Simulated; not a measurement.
## LaSb2

Level of theory: DFT, PBE, scalar-relativistic, no spin polarisation; plane waves to 420 eV with PAW datasets, Γ-centred 6×6×2 mesh, 0.05 eV Gaussian smearing; PAW files: the program's generated set soft_2.

```
La Sb
1.0
     3.18323   -3.12624    0.00000
     3.18323    3.12624    0.00000
     0.00000    0.00000   18.72160
La Sb
4 8
Direct
  0.63436 0.36564 0.89067
  0.36564 0.63436 0.10933
  0.86564 0.13436 0.39067
  0.13436 0.86564 0.60933
  0.62966 0.37034 0.56272
  0.37034 0.62966 0.43728
  0.87034 0.12966 0.06272
  0.12966 0.87034 0.93728
  0.61964 0.88036 0.75000
  0.88036 0.61964 0.25000
  0.38036 0.11964 0.25000
  0.11964 0.38036 0.75000
```

The chain of runs began from a structure of the Materials Project database, expanded in volume; all values here are this work's own. Such entries can be computed or ordered models and not known phases.

Cell and atoms are those of this level's equilibrium.

The cell has space group Cmce (read at 0.01 Å). In it the stress is 0.00, 0.02, 0.02, 0.00, 0.00, 0.00 GPa and the largest force component 0.008 eV/Å. Each change below starts from this cell, without further relaxation. Stress is in GPa, positive in compression, in the order xx, yy, zz, yz, xz, xy; energies are counted from the cell above and are free energies with the smearing's entropy, which match forces and stress in a metal.

**Question.** One atom was moved along a Cartesian axis, and these forces appeared. Which atom, and about how far?
| atom | Fx (eV/Å) | Fy | Fz |
| --- | --- | --- | --- |
| La1 | 0.000 | -1.054 | -0.080 |
| La2 | 0.000 | 0.040 | 0.027 |
| La3 | 0.000 | 0.004 | -0.007 |
| La4 | 0.000 | 0.018 | -0.006 |
| Sb5 | 0.000 | -0.006 | 0.013 |
| Sb6 | 0.000 | 0.006 | -0.013 |
| Sb7 | 0.000 | 0.018 | -0.024 |
| Sb8 | 0.000 | 0.799 | 0.109 |
| Sb9 | 0.057 | 0.090 | -0.006 |
| Sb10 | 0.004 | -0.003 | -0.003 |
| Sb11 | -0.004 | -0.003 | -0.003 |
| Sb12 | -0.057 | 0.090 | -0.006 |

**Answer.** Atom 1 (La) is moved by 0.20 Å along y; the energy changes by 105.7 meV per cell.

**Question.** One atom was moved along a Cartesian axis, and these forces appeared. Which atom, and about how far?
```
atom  Fx (eV/Å)      Fy      Fz
 La1     -0.003  -0.002  -0.001
 La2      0.002   0.002   0.000
 La3     -0.010  -0.001   0.006
 La4      0.866  -0.004   0.087
 Sb5     -0.920   0.004  -0.102
 Sb6      0.061  -0.002   0.001
 Sb7      0.002   0.010   0.008
 Sb8      0.001  -0.009  -0.008
 Sb9     -0.006  -0.001   0.021
Sb10      0.004  -0.007   0.002
Sb11      0.005   0.004   0.002
Sb12     -0.003   0.006  -0.016
```

**Answer.** Atom 5 (Sb) is moved by 0.20 Å along x; the energy changes by 89.6 meV per cell.

**Question.** A single strain component, atoms carried along, gave the stress -0.41, -0.50, -1.78, 0.00, 0.00, 0.00. Which component, and about how large?

**Answer.** An engineering strain of 2 % in zz; the energy changes by 41.7 meV per cell.

**Question.** What stress follows from an engineering strain of 3 % in xz, atoms carried along?

**Answer.** 0.04, 0.07, 0.06, 0.00, -0.70, 0.00 GPa; the energy changes by 24.8 meV per cell.
```
atom  Fx (eV/Å)      Fy      Fz
 La1     -0.012  -0.002   0.014
 La2      0.012   0.002  -0.014
 La3     -0.012   0.002   0.014
 La4      0.012  -0.002  -0.014
 Sb5      0.078  -0.009   0.009
 Sb6     -0.078   0.009  -0.009
 Sb7      0.078   0.009   0.009
 Sb8     -0.078  -0.009  -0.009
 Sb9      0.000   0.064   0.000
Sb10      0.000   0.060   0.000
Sb11      0.000  -0.064   0.000
Sb12      0.000  -0.060   0.000
```
The change of the stress over the strain gives a clamped-atom stiffness of about 23 GPa for this component.
In a harmonic crystal the energy would rise by V(½Cε² − σ₀ε), with σ₀ the stress of the unstrained cell, = 24.6 meV, which matches.

**Question.** All atoms and the cell are disturbed at random:
```
CELL_PARAMETERS angstrom
3.17682 -3.15712 -0.01491
3.18692 3.16741 -0.01868
-0.09877 -0.01129 18.55876
ATOMIC_POSITIONS crystal
La 0.63602 0.36299 0.89052
La 0.36571 0.64829 0.10714
La 0.87066 0.12859 0.39252
La 0.14026 0.86335 0.60920
Sb 0.62279 0.38140 0.56191
Sb 0.36761 0.63471 0.43668
Sb 0.86677 0.12375 0.06438
Sb 0.12231 0.87172 0.93780
Sb 0.61993 0.87207 0.74847
Sb 0.89013 0.61618 0.24985
Sb 0.37634 0.12211 0.24966
Sb 0.12147 0.37485 0.75186
```
Give the energy change, the stress and the forces.

**Answer.** 79.9 meV per cell; stress 0.15, -0.87, 0.49, -0.04, 0.20, -0.10 GPa.
```tsv
atom	Fx (eV/Å)	Fy	Fz
La1	-0.085	0.104	0.097
La2	-0.345	-0.246	0.155
La3	0.039	0.292	-0.160
La4	-0.036	0.286	-0.024
Sb5	-0.044	-0.395	0.171
Sb6	-0.017	-0.140	-0.130
Sb7	0.308	0.256	-0.002
Sb8	0.080	-0.179	-0.149
Sb9	0.051	-0.008	0.149
Sb10	-0.027	0.022	0.027
Sb11	0.055	-0.027	0.038
Sb12	0.021	0.034	-0.171
```

For elements this heavy, spin–orbit coupling would shift levels and gaps; it isn't included here.

Cost: 6 timed runs behind this (PBE single point; inputs of 12 atoms) needed 7.5 to 46 s of wall time each (median 17 s), on 4 threads of Intel Xeon 6975P-C (Granite Rapids). Launch command: `dft run input.yaml --threads 4 --pin off --max-ram 8192MiB --backend cpu --events-out ev --progress --plain --runs-dir out`. The hosts were shared with other jobs. The program was a development build.
